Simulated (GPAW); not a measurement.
Crystal: InCo3N.

```
CELL_PARAMETERS angstrom
3.82710 0.00000 0.00000
0.00000 3.82710 0.00000
0.00000 0.00000 3.82710
ATOMIC_POSITIONS crystal
In 0.00000 0.00000 0.00000
Co 0.00000 0.50000 0.50000
Co 0.50000 0.00000 0.50000
Co 0.50000 0.50000 0.00000
N 0.50000 0.50000 0.50000
```

The cell comes from a database or a generator and needn't be the stable form of this composition.

Base run:

```yaml
Program: GPAW 26.7.0
Functional: BLYP
Potentials_or_basis: PAW data sets generated in the run's folder for this functional
Cutoff: 800 eV
Basis: pw
k_mesh: 5 × 5 × 5
Occupations: fermi-dirac, width 0.05 eV
Spin: collinear spin, ferromagnetic start
Starting_moments: "[0.0, 2.0, 2.0, 2.0, 0.0] μB"
```

Its results: pressure 12.9 GPa; net moment 2.63 μB per cell; site moments In -0.02; Co +0.87; N +0.06 μB.

Q: After a change of settings the same cell gave: pressure 0.2 GPa; net moment 3.34 μB per cell; site moments In -0.04; Co +1.15; N +0.08 μB. Which change was it?
A. functional from BLYP to revPBE; potentials or basis from PAW data sets generated in the run's folder for this functional to the program's PAW data sets (release 1.2.1) made for this functional
B. functional from BLYP to RPBE; potentials or basis from PAW data sets generated in the run's folder for this functional to the program's PAW data sets (release 1.2.1) made for this functional
C. functional from BLYP to r2SCAN; potentials or basis from PAW data sets generated in the run's folder for this functional to GPAW PAW data sets (gpaw-data 1.2.1)
D. functional from BLYP to LDA; potentials or basis from PAW data sets generated in the run's folder for this functional to the program's PAW data sets (release 1.2.1) made for this functional

A: C.

Caveats: the PAW data sets were made with another functional, which shifts forces and pressure a little (some runs).

Runs at the PBE level aren't shown here.

Cost: 7 timed runs behind this (inputs of 5 atoms) took 23 s to 8.6 min of wall time each (median 3.7 min), on one thread of Arm Neoverse V2. Of these: revPBE band structure, 3.7 min; RPBE band structure, 3.7 min; LDA band structure, 4 min; BLYP band structure, 4.4 min; r2SCAN band structure, 8.6 min. This isn't a like-for-like benchmark. The hosts were shared, so the times are rough.
